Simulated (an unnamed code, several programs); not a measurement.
A 5-atom cell of BaLiF3 (Pm-3m) from a materials database, relaxed with PBE in the unnamed code (plane waves, PAW): space group Pm-3m (No. 221), cubic; conventional cell a = 4.035 Å, 13.14 Å³ an atom. Ba is surrounded by 12 F at 2.85 Å; Li is surrounded by 6 F at 2.02 Å; F is surrounded by 2 Li at 2.02 Å and 4 Ba at 2.85 Å. The cell was then scaled with its shape and fractional coordinates held. (Simulation; spin polarisation is off.)

```
V (Å³/atom)  E (meV/atom)
     12.348         11.53
     12.742          2.76
     13.136          0.00
     13.924          8.75
```

**Question.** Pass a cubic E = c₀ + c₁u + c₂u² + c₃u³, with u = V − 13.037 Å³, through these points.

**Answer.** c₀ = 0.18, c₁ = -3.482, c₂ = 17.091, c₃ = -2.5615 (meV and Å³).

**Question.** Where is the minimum, and what bulk modulus follows?

**Answer.** dE/du = 0 at u = +0.104, so V₀ = 13.14 Å³. B = V₀ d²E/dV² = 13.14 × (2c₂ + 6c₃u) = 13.14 × 32.578 = 428 meV/Å³, and 1 meV/Å³ is 0.16022 GPa: 69 GPa. A third-order Birch-Murnaghan fit to all five points gives 13.14 Å³ and 68 GPa.

**Question.** Predict the energy and the pressure at the withheld volume, 13.530 Å³.

**Answer.** With u = +0.493: E ≈ 2.31 meV and P = −dE/dV ≈ -1.84 GPa. The run gives 2.28 meV and, from its stress, -1.84 GPa.

Cost: 5 of the runs behind this (PBE single point; inputs of 5 atoms) needed 0.8 to 0.9 s of wall time each (median 0.83 s), on 2 threads of AMD EPYC 7R43 (Zen 3). Launch command: `dft run input.yaml --threads 2 --pin off --max-ram 3686MiB --backend cpu --events-out ev --progress --plain --runs-dir out`. The hosts were shared, so the times are rough. The unnamed code was a development build.
